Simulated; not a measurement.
51V NMR of the central transition in LuVO4

Cell: a structure deposited in the COD (listed for 1273 K) whose atoms were relaxed with PBE, the cell held.

Space group I4_1/amd:1 (No. 141); a = 7.0478, c = 6.3022 Å.

| site | Wyckoff | site symmetry | x | y | z |
| --- | --- | --- | --- | --- | --- |
| Lu | 4a | -4m2 | 0.0000 | 0.5000 | 0.2500 |
| V | 4b | -4m2 | 0.0000 | 0.0000 | 0.5000 |
| O | 16h | .m. | 0.0000 | 0.1872 | 0.3254 |

One atom of each set is listed; the run and its k-mesh use a cell of 12 atoms with edges of 5.90, 5.90, 5.90 Å.

Level of theory: DFT, PBE, plane waves and PAW, scalar-relativistic, 420 eV cutoff, Γ-centred 5×5×5 k-points, Fermi–Dirac smearing 0.02 eV.

51V has I = 7/2 and Q = -52.00 mb (Pyykkö 2018); at 23.5 T its Larmor frequency is ν₀ = 263.5 MHz. Only the quadrupole interaction is simulated: positions count from each site's isotropic chemical shift, and J coupling is left out, as are shift anisotropy and dipolar coupling, which fast spinning averages.

Q: Simulate the second-order pattern (fast magic-angle spinning, Gaussian broadening 0.02 kHz) of site V (4 O at 1.72 Å).

A: The calculation gives C_Q = 4.35 MHz and η = 0.00, so ν_Q = 0.311 MHz and the centre of gravity lies at -0.696 ppm (-0.183 kHz).

offset (kHz), height and a bar:
```
  -0.4767          0 
  -0.4626          2 
  -0.4486          4 #
  -0.4346          5 ##
  -0.4205          5 ##
  -0.4065          6 ##
  -0.3924          6 ##
  -0.3784          6 ##
  -0.3644          6 ##
  -0.3503          6 ##
  -0.3363          6 ##
  -0.3223          7 ##
  -0.3082          9 ###
  -0.2942         39 ############
  -0.2802         80 ########################
  -0.2661         63 ###################
  -0.2521         49 ###############
  -0.2380         43 #############
  -0.2240         40 ############
  -0.2100         39 ############
  -0.1959         38 ###########
  -0.1819         38 ###########
  -0.1679         39 ############
  -0.1538         40 ############
  -0.1398         42 #############
  -0.1258         45 #############
  -0.1117         50 ###############
  -0.0977         60 ##################
  -0.0836         84 #########################
  -0.0696        100 ##############################
  -0.0556         34 ##########
  -0.0415          2
```

An axis of threefold or higher order runs through V, so V_zz lies along it and η is zero.

The run behind this (12 atoms in its input) took 24 s on one thread of AMD EPYC 9R45 (Zen 5). Launch command: `dft run input.yaml --threads 1 --pin off --max-ram 2560MiB --backend cpu --events-out ev --progress --plain --runs-dir out`. The host was shared, so the time is rough. The program was a development build.
